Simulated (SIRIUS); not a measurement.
**SnS under changes of volume**

One of the cells (25.360 Å³/atom); the others are scaled copies at fixed shape and fractional positions:

```
Sn S
1.0
     2.08774   -5.77801    0.00000
     2.08774    5.77801    0.00000
     0.00000    0.00000    4.20466
Sn S
2 2
Direct
  0.12000 0.88000 0.75000
  0.88000 0.12000 0.25000
  0.34900 0.65100 0.75000
  0.65100 0.34900 0.25000
```

Measurements of this composition are mostly on another form, of space group No. 62.

```yaml
Program: SIRIUS 7.12.0
Functional: PBEsol
Potentials_or_basis: all-electron FP-LAPW
Cutoff: 161 eV
Basis: apw+lo standard
k_mesh: 7 × 7 × 7
Occupations: fermi-dirac, width 0.05 eV
Spin: no spin polarisation
```

| volume (Å³/atom) | energy over the lowest point (meV/atom) | gap on the mesh (eV) |
| --- | --- | --- |
| 23.371 | 0.00 | 0.57 |
| 23.869 | ? | ? |
| 24.366 | 13.98 | 0.72 |
| 25.360 | 40.70 | 0.85 |
| 25.858 | 58.03 | 0.90 |
| 26.355 | 77.59 | 0.94 |

**Question.** What does the run at 23.869 Å³/atom give?

**Answer.** Energy over the lowest point 5.19 meV/atom; gap on the mesh 0.65 eV.

Worked out: A Birch-Murnaghan fit of order 3 (a polynomial in V^(-2/3)) to the other rows has its minimum at 22.98 Å³/atom, just outside them, with B0 = V·E''(V) = 65 GPa and B' = 4.3 at fixed shape and positions, which overstates the stiffness. It gives 5.21 meV/atom at 23.869 Å³/atom, against the run's 5.19. A parabola through the other rows of the gap, of slope 3.72 eV per unit of ln V there, gives 0.65 eV, against the run's 0.65.

Energies are extrapolated to zero smearing.

Caveats: spin-orbit coupling is left out, which moves the levels of the heavy elements; an odd mesh through Γ misses points on the zone boundary, where band edges often lie; the cell was measured hot, at 905 K.

Run times: 6 timed runs behind this (PBEsol equation of state; inputs of 4 atoms) needed 2.9 to 3.4 min of wall time each (median 3.1 min), on 2 threads of Arm Neoverse V2. The hosts were shared, so the times are rough.
